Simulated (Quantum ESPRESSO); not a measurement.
# Pb: equation of state with PW86PBE

The system is Pb.

```
Pb
1.0
     0.00000    2.47502    2.47502
     2.47502    0.00000    2.47502
     2.47502    2.47502    0.00000
Pb
1
Cartesian
  0.0000 0.0000 0.0000
```

| Property | Result |
| --- | --- |
| Program | Quantum ESPRESSO 7.5 |
| Task | equation of state |
| Functional | PW86PBE |
| Potentials or basis | PseudoDojo 0.4.1 SR PBE standard |
| Cutoff | 762 eV |
| Density cutoff | 3048 eV |
| k mesh | 9 × 9 × 9 |
| Occupations | fermi-dirac, width 0.05 eV |
| Spin | no spin polarisation |

```yaml
Equilibrium_volume: "33.96 Å³/atom (rough: see the caveat)"
Bulk_modulus: 33 GPa (rough)
```

Energy against volume, from the lowest point:
```
volume (Å³/atom)  energy (meV/atom)
          28.503             119.58
          29.110              87.63
          29.716              61.23
          30.323              39.78
          30.929              22.72
          31.535               9.61
          32.142               0.00
```

All runs of the series together: 44 s on 1 thread of AMD EPYC 7B13 (Zen 3) (shared host).

Caveat: the potentials were made for another functional, which shifts forces and pressure; the minimum lies near or beyond the end of the volumes run. The run has no spin-orbit coupling, so splittings on Pb are missing.
